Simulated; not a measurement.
## KNaTi4P6O24 — quadrupolar parameters

The cell is a Materials Project structure (computed, not necessarily an observed phase), atoms as given.

Space group R-3:H (No. 148); a = 8.5636, c = 22.8351 Å, γ = 120.00°.

```csv
site,Wyckoff,site symmetry,x,y,z
K,3a,-3.,0.0000,0.0000,0.0000
Na,3b,-3.,0.0000,0.0000,0.5000
Ti3,6c,3.,0.0000,0.0000,0.6471
Ti4,6c,3.,0.0000,0.0000,0.1477
P,18f,1,0.0502,0.3829,0.4170
O13,18f,1,0.5361,0.7079,0.4712
O16,18f,1,0.8368,0.0401,0.3045
O25,18f,1,0.8046,0.8348,0.4065
O28,18f,1,0.3639,0.4996,0.5714
```

One atom of each set is listed; the run and its k-mesh use a cell of 36 atoms with edges of 9.08, 9.08, 9.08 Å.

Method: Kohn–Sham DFT, r2SCAN, plane waves and PAW, scalar-relativistic, 500 eV cutoff, Γ-centred 3×3×3 k-points, Fermi–Dirac smearing 0.02 eV.

C_Q = eQV_zz/h, which is 24.18 MHz for Q = 1 b and V_zz = 10²¹ V/m²; η = (V_xx − V_yy)/V_zz.

⁴¹K: I = 3/2, Q = 73.40 mb; 23Na: I = 3/2, Q = 104.0 mb; ⁴⁹Ti: I = 7/2, Q = 247.0 mb; O-17: I = 5/2, Q = -25.58 mb. Q values from Pyykkö, Mol. Phys. 116, 1328 (2018).

```csv
site,atoms,first shell,V_zz (10²¹ V/m²),η,C_Q (MHz)
K,1,6 O at 2.69 Å,-3.84,0.00,-6.82
Na,1,6 O at 2.64 Å,-0.95,0.00,-2.39
Ti3,2,6 O at 1.94–1.98 Å,-0.34,0.00,-2.02
Ti4,2,6 O at 1.93–1.98 Å,0.043,0.00,0.258
P,6,4 O at 1.54–1.55 Å,0.69,0.43,–
O13,6,"1 P at 1.54 Å, 1 Ti at 1.93 Å, angle 152°",9.82,0.09,-6.07
O16,6,"1 P at 1.55 Å, 1 Ti at 1.94 Å, angle 151°",9.97,0.08,-6.17
O25,6,"1 P at 1.55 Å, 1 Ti at 1.98 Å, angle 151°; also 1 Na at 2.64 Å",9.98,0.20,-6.17
O28,6,"1 P at 1.54 Å, 1 Ti at 1.98 Å, angle 153°; also 1 K at 2.69 Å",10.11,0.11,-6.25
```

An axis of threefold or higher order runs through K, Na, Ti3 and Ti4, so V_zz lies along it and η is zero. At O13, O16, O25 and O28 V_zz points along the shorter of its two bonds, to P (within 6°) in each case.

P has no stable isotope with a ground-state quadrupole moment in the table, so no C_Q is given.

At this cell the principal stresses reach 5 GPa in size with r2SCAN, which can matter for small gradients. The largest force is 0.3 eV/Å, so the atoms aren't at the calculated equilibrium and relaxing them would move these values.

Hardware: 1 thread of Arm Neoverse V1 (aarch64; 8 cores open to the job, memory cap 2.5 GiB, no GPU), a shared host with a load of 0.6 a core. Wall time 2.9 min, CPU time 2.9 min, peak memory 2 GiB.
